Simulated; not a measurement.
The system is BePd.

```
CELL_PARAMETERS angstrom
2.81300 0.00000 0.00000
0.00000 2.81300 0.00000
0.00000 0.00000 2.81300
ATOMIC_POSITIONS crystal
Pd 0.50000 0.50000 0.50000
Be 0.00000 0.00000 0.00000
```

```yaml
Program: an electronic-structure code
Task: relaxation of cell and atoms
Functional: PBEsol
Dispersion: D3(BJ)-ATM
Potentials_or_basis: built-in PAW
Cutoff: "420 eV (not typed: the program's choice for these potentials)"
k_mesh: 9 × 9 × 9
Occupations: fermi-dirac, width 0.05 eV
Spin: no spin polarisation
```

At the start: volume 11.13 Å³/atom.

Q: How do energy, volume and symmetry change on relaxing?

A: It ends after 5 steps and the volume is 10.68 Å³/atom (-4.0 %); space group Pm-3m (No. 221, to 0.05 Å).

The path:
```
step  energy change (eV)  largest force (eV/Å)  volume (Å³)
   1              0.0000                0.0000        22.26
   2             -0.0217                0.0000        21.17
   3             -0.0228                0.0000        21.37
   4             -0.0228                0.0000        21.36
   5             -0.0225                0.0000        21.36
```

Final structure:
```cif
data_structure
_symmetry_space_group_name_H-M 'P 1'
_symmetry_Int_Tables_number 1
_cell_length_a 2.7746
_cell_length_b 2.7746
_cell_length_c 2.7746
_cell_angle_alpha 90.000
_cell_angle_beta 90.000
_cell_angle_gamma 90.000
_cell_volume 21.36
loop_
_atom_site_label
_atom_site_type_symbol
_atom_site_fract_x
_atom_site_fract_y
_atom_site_fract_z
_atom_site_occupancy
Pd1 Pd 0.50000 0.50000 0.50000 1
Be1 Be 0.00000 0.00000 0.00000 1
```

Caveat: the plane-wave basis is chosen anew once the cell has moved, so the energies of steps on either side of that aren't comparable; pairwise dispersion overbinds metals, which lowers pressure and volume; the PAW data sets come from PBE, with cores solved anew for the run's functional, which leaves a small shift of forces and pressure.

Time and hardware: the run behind this (2 atoms in its input) took 4 s on 2 threads of Intel Xeon Platinum 8259CL (Skylake/Cascade Lake), with a peak memory of 0.36 GiB. Launch command: `dft run input.yaml --threads 2 --pin off --max-ram 5632MiB --backend cpu --events-out ev --progress --plain --runs-dir out`. The host was shared, so the time is rough. The program was a development build.
